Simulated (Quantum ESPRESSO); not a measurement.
# SiGe under changes of volume

One of the cells (21.291 Å³/atom); the others are scaled copies at fixed shape and fractional positions:

```
Ge Si
1.0
     3.90445    0.00000    0.00000
    -1.95223    3.38135    0.00000
     0.00000    0.00000    6.45078
Ge Si
2 2
Direct
  0.33333 0.66667 0.00039
  0.66667 0.33333 0.50039
  0.33333 0.66667 0.37461
  0.66667 0.33333 0.87461
```

The cell comes from a database or a generator and needn't be the stable form of this composition.

| Property | Result |
| --- | --- |
| Program | Quantum ESPRESSO 7.5 |
| Functional | r2SCAN |
| Potentials or basis | SG15 PBE 1.2 |
| Cutoff | 952 eV |
| Density cutoff | 3810 eV |
| k mesh | 7 × 7 × 3 |
| Occupations | fermi-dirac, width 0.05 eV |
| Spin | no spin polarisation |

```tsv
volume (Å³/atom)	energy over the lowest point (meV/atom)	pressure (GPa)	gap on the mesh (eV)
20.014	?	?	?
20.440	3.99	2.4	0.67
20.866	0.00	0.6	0.66
21.291	0.76	-1.1	0.61
21.717	5.77	-2.6	0.55
22.143	14.56	-4.0	0.49
22.569	26.71	-5.2	0.44
```

Problem. What does the run at 20.014 Å³/atom give?

Solution. Energy over the lowest point 13.31 meV/atom; pressure 4.6 GPa; gap on the mesh 0.65 eV.

Worked out: A Birch-Murnaghan fit of order 3 (a polynomial in V^(-2/3)) to the other rows has its minimum at 21.00 Å³/atom with B0 = V·E''(V) = 85 GPa and B' = 4.7 at fixed shape and positions, which overstates the stiffness. It gives 13.34 meV/atom at 20.014 Å³/atom, against the run's 13.31, and -dE/dV = 4.6 GPa, against 4.6. A parabola through the other rows of the gap, of slope -0.73 eV per unit of ln V there, extrapolates to 0.70 eV, against the run's 0.65.

Energies are extrapolated to zero smearing.

Caveats: the potentials were made for another functional, which shifts forces and pressure; an odd mesh through Γ misses points on the zone boundary, where band edges often lie. Spin-orbit coupling on Ge is left out.

Cost: 7 timed runs behind this (r2SCAN single point; inputs of 4 atoms) took 3.4 to 4 min of wall time each (median 3.5 min), on 2 MPI ranks of Intel Xeon 6975P-C (Granite Rapids). Launch command: `OMP_NUM_THREADS=1 mpirun -n 2 pw.x -nk 2 -in pw.in > pw.out`. The hosts were shared with other jobs.
